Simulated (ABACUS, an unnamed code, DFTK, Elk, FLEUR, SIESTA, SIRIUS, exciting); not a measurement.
One calculation of LaP, 9 ways

```
CELL_PARAMETERS angstrom
0.00000 3.01250 3.01250
3.01250 0.00000 3.01250
3.01250 3.01250 0.00000
ATOMIC_POSITIONS crystal
La 0.00000 0.00000 0.00000
P 0.50000 0.50000 0.50000
```

Alike in all runs: task equation of state; functional PBEsol; k mesh 8 × 8 × 8; occupations fermi-dirac, width 0.05 eV; no spin polarisation; no spin-orbit coupling.

```tsv
program and potentials	plane-wave cutoff (eV)	notes	equilibrium volume (Å³/atom)	bulk modulus (GPa)
DFTK, PseudoDojo SR PBEsol 0.4.1 standard (PBEsol)	1497	-	26.68	76.9
ABACUS, PseudoDojo NC SR 0.4.1 PBEsol standard, plane waves	1510	-	26.68	76.9
Elk, all-electron APW+lo, large basis	-	-	26.72	76.9
SIRIUS, all-electron FP-LAPW, apw+lo standard	-	-	26.72	76.9
SIRIUS, PseudoDojo 0.4.1 PBEsol standard (scalar relativistic)	1500	-	26.68	76.9
unnamed code, all-electron LAPW, scalar-relativistic	-	-	26.72	76.9
exciting, all-electron LAPW+lo, shipped species files, valence relativity iora*	-	-	26.73	77.6
FLEUR, all-electron, FLAPW	-	-	26.73	76.9
SIESTA, files PseudoDojo sr-pbesol-0.4.1-standard, DZP (energy shift 0.003 Ry; two zetas on semicore shells)	-	atomic basis	27.18	77.3
```

The equilibrium volume spans 26.68 (DFTK, PseudoDojo SR PBEsol 0.4.1 standard (PBEsol)) to 27.18 Å³/atom (SIESTA, files PseudoDojo sr-pbesol-0.4.1-standard, DZP (energy shift 0.003 Ry; two zetas on semicore shells)), with all-electron results at 26.72 to 26.73. The bulk modulus spans 76.9 (unnamed code, all-electron LAPW, scalar-relativistic) to 77.6 GPa (exciting, all-electron LAPW+lo, shipped species files, valence relativity iora*), with all-electron results at 76.9 to 77.6. Rows in atomic bases carry the error of their basis and grid, which can be large.

The functional is the same throughout but for its coding, so the spread measures potentials, basis and numerics; runs on potential files found faulty are left out.

Wall times with 2 atoms in the input: PBEsol equation of state in the unnamed code, 19 s on 2 threads. The hosts were shared with other jobs. The unnamed code was a development build.
